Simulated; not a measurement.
# Y2In (P6_3/mmc): electronic heat capacity and spin susceptibility from the density of states

Computed with an electronic-structure code, DFT PBE, scalar-relativistic, plane waves, PAW.

Settings: cutoff 420 eV, Γ-centred mesh 12×12×6 on the computed 6-atom cell, Gaussian smearing of 0.10 eV; no spin polarisation.

Relaxed cell: P6_3/mmc, a = 5.407 Å, b = 5.407 Å, c = 6.768 Å, α = 90.00°, β = 90.00°, γ = 120.00°, 6 atoms in the primitive cell. Whether it is the stable form of this composition wasn't checked.

The density of states at the Fermi level is 10.823 states/eV in the cell of 6 atoms (2 formula units; both spins, tetrahedra on a 18×18×9 mesh).

What Sommerfeld coefficient and Pauli susceptibility does this give?

Per formula unit N(E_F) = 5.412 states/eV. γ = (π²/3) k_B² N(E_F) N_A = 2.357 mJ/(mol K²) per state/eV, so γ = 12.8 mJ/(mol K²), a mole of formula units. χ_P = μ_B² N(E_F) N_A = 3.23×10⁻⁵ emu/mol per state/eV gives 17.5×10⁻⁵ emu/mol. This is the bare band result: a measured γ of the same phase is as a rule larger by a factor 1 + λ from phonons and spin fluctuations, the spin part of χ is larger by the Stoner factor, and a measured χ also holds orbital and core terms. N(E_F) at one energy is sensitive to the mesh where the density of states has sharp peaks.

Run time: a run of the PBE single point behind this (6 atoms in its input) took 2.4 min (wall time) on one thread of Intel Xeon Platinum 8375C (Ice Lake), with a peak memory of 1.1 GiB. Launch command: `dft run input.yaml --threads 1 --pin off --max-ram 2560MiB --backend cpu --events-out ev --progress --plain --runs-dir out`. The host was shared, and the program was a development build.
